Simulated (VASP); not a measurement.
Crystal: EuMg.

```
Eu Mg
1.0
     4.04133    0.00000    0.00000
     0.00000    4.04133    0.00000
     0.00000    0.00000    4.04133
Eu Mg
1 1
Direct
  0.50000 0.50000 0.50000
  0.00000 0.00000 0.00000
```

The cell comes from a database or a generator and needn't be the stable form of this composition.

Base run:

```yaml
Program: VASP 6.6.1
Functional: PBE
Potentials_or_basis: VASP PAW PBE potentials, release 64 (Eu, Mg)
Cutoff: 520 eV
k_mesh: 8 × 8 × 8
Occupations: fermi-dirac, width 0.05 eV
Spin: collinear spin, typed start
Starting_moments: "[7.0, 0.0] μB"
```

Its results: band gap on the k mesh none (metal or under the smearing width); pressure -0.7 GPa; net moment 7.23 μB per cell; site moments Eu +6.62; Mg +0.00 μB.

Problem. The run is repeated on the same cell with these changes: hubbard terms from none to Eu f U = 6.0 eV. What comes out?

Solution. Band gap on the k mesh none (metal or under the smearing width); pressure 1.0 GPa; net moment 7.31 μB per cell; site moments Eu +6.78; Mg +0.00 μB.

Caveats: spin-orbit coupling is left out, which moves the levels of the heavy elements; without U or exact exchange the f levels are misplaced, which can close gaps and shift moments and volumes (some runs).

Wall-clock times with 2 atoms in the input: PBE+U single point, 2.2 min; PBE single point, 2.2 min. They ran on one MPI rank of Intel Xeon Platinum 8488C (Sapphire Rapids). Launch command: `mpirun -np 1 vasp_std > vasp.out`. This isn't a like-for-like benchmark. The hosts were shared, so the times are rough.
